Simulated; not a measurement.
## Two inputs for SiO2 with arsenic replacing Si

Cell: a supercell of SiO2 (space group R-3) built from a Materials Project structure (computed, not necessarily an observed phase), with all atoms left at the host's positions.

```
As Si O
1.0
    -6.24589   -3.60607    4.74170
     6.24589   -3.60607    4.74170
     0.00000    7.21214    4.74170
As Si O
1 11 24
Direct
  0.72918 0.21382 0.00057
  0.22918 0.71382 0.50057
  0.21382 0.00057 0.72918
  0.71382 0.50057 0.22918
  0.77082 0.28618 0.49943
  0.27082 0.78618 0.99943
  0.28618 0.49943 0.77082
  0.78618 0.99943 0.27082
  0.00057 0.72918 0.21382
  0.50057 0.22918 0.71382
  0.49943 0.77082 0.28618
  0.99943 0.27082 0.78618
  0.32790 0.64213 0.89481
  0.82790 0.14213 0.39481
  0.75924 0.43687 0.39734
  0.25924 0.93687 0.89734
  0.60519 0.17210 0.85787
  0.10519 0.67210 0.35787
  0.17210 0.85787 0.60519
  0.67210 0.35787 0.10519
  0.10266 0.74076 0.06313
  0.60266 0.24076 0.56313
  0.06313 0.10266 0.74076
  0.56313 0.60266 0.24076
  0.43687 0.39734 0.75924
  0.93687 0.89734 0.25924
  0.74076 0.06313 0.10266
  0.24076 0.56313 0.60266
  0.39734 0.75924 0.43687
  0.89734 0.25924 0.93687
  0.85787 0.60519 0.17210
  0.35787 0.10519 0.67210
  0.64213 0.89481 0.32790
  0.14213 0.39481 0.82790
  0.89481 0.32790 0.64213
  0.39481 0.82790 0.14213
```

Atom numbers follow the list; atoms alike are taken as one site, whose name carries the number of the first.

Reference run. Computed with an electronic-structure code: DFT, PBE, plane waves and PAW, scalar-relativistic, 420 eV cutoff, Γ-centred 2×2×2 k-points, Fermi–Dirac smearing 0.01 eV, cell charge +1.

Problem. The input is changed as follows: `kpoints.mp_grid.grid`: [2, 2, 2] → [1, 1, 1]; `scf.occupations.width`: 0.01 → 0.001. What happens to V_zz (10²¹ V/m²) and η?

Solution. 

| site | atom | V_zz reference | η reference | V_zz changed | η changed |
| --- | --- | --- | --- | --- | --- |
| As | 1 | -3.16 | 0.35 | -3.10 | 0.34 |
| Si6 | 6 | -0.77 | 0.30 | -0.76 | 0.28 |
| Si7 | 7 | -0.76 | 0.71 | -0.75 | 0.73 |
| Si10 | 10 | 1.89 | 0.63 | 1.90 | 0.61 |
| Si12 | 12 | 1.35 | 0.45 | 1.36 | 0.44 |
| O15 | 15 | 9.27 | 0.27 | 9.22 | 0.28 |
| O17 | 17 | 14.22 | 0.13 | 14.21 | 0.13 |
| O20 | 20 | 14.00 | 0.14 | 13.99 | 0.14 |
| O23 | 23 | 9.50 | 0.16 | 9.47 | 0.17 |
| O26 | 26 | 9.42 | 0.18 | 9.37 | 0.19 |
| O27 | 27 | 14.10 | 0.16 | 14.05 | 0.16 |
| O30 | 30 | 13.82 | 0.17 | 13.76 | 0.18 |

The largest change of V_zz is on As, from -3.16 to -3.10. In per cent, |V_zz| changes by -2 on As, -2 to +1 on Si, -1 to 0 on O (all sites that start above 0.5). The table leaves out 24 of the 36 sites, with |V_zz| up to 9.85; their tensors move by 0.07 at most along any direction. The statements above cover all sites. The gap of 4.6 eV is far wider than the smearing, so the levels stay full or empty whatever the smearing's form; with a small gap this would fail. SCF iterations: 8 and 8. In the changed run the k-mesh is coarser than the standard one, yet the gradients stay close to the reference.

On the reference run: The defect repeats with the cell of 36 atoms, so it feels its images: sites between two images don't show the values beside a lone defect, and zeros or small values of η there can come from the images' arrangement. O and Si carry a gradient in the pure host already, so the values there aren't the defect's effect alone. A uniform background compensates the cell's charge. The cell keeps the host's lattice, where the PBE pressure is 6 GPa (in a charged cell this depends on the convention for the mean potential). The neighbours have not yet relaxed around the defect (largest force 2.8 eV/Å), so a real crystal will differ.

Of two timed runs behind this (inputs of 36 atoms), the shorter needed 14 s of wall time and the longer 51 s, on one thread of Intel Xeon at 2.6 GHz (Ice Lake). Launch command: `dft run input.yaml --threads 1 --pin off --max-ram 3072MiB --backend cpu --events-out ev --progress --plain --runs-dir out`. The machines were shared, so the times are rough. The program was a development build.
